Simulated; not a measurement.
The system is LuH2.

```
CELL_PARAMETERS angstrom
0.00000 2.51650 2.51650
2.51650 0.00000 2.51650
2.51650 2.51650 0.00000
ATOMIC_POSITIONS crystal
Lu 0.00000 0.00000 0.00000
H 0.75000 0.75000 0.75000
H 0.25000 0.25000 0.25000
```

Base run:

- Program: an electronic-structure code
- Functional: BLYP
- Potentials or basis: built-in PAW
- Cutoff: 420 eV (not typed: the program's choice for these potentials)
- k mesh: 9 × 9 × 9
- Occupations: fermi-dirac, width 0.05 eV
- Spin: no spin polarisation

Its results: band gap on the k mesh none (metal or under the smearing width); pressure 2.0 GPa.

Question: The run is repeated on the same cell with these changes: functional from BLYP to revPBE. What comes out?

Answer: Band gap on the k mesh none (metal or under the smearing width); pressure 1.1 GPa.

Caveats: spin-orbit coupling is left out, which moves the levels of the heavy elements; the PAW data sets come from PBE, with cores solved anew for the run's functional, which leaves a small shift of forces and pressure.

Wall-clock times with 3 atoms in the input: BLYP band structure, 0.82 s; revPBE band structure, 1 s. They ran on 2 threads of AMD EPYC 9R45 (Zen 5). This isn't a like-for-like benchmark. The hosts were shared, and the program was a development build.
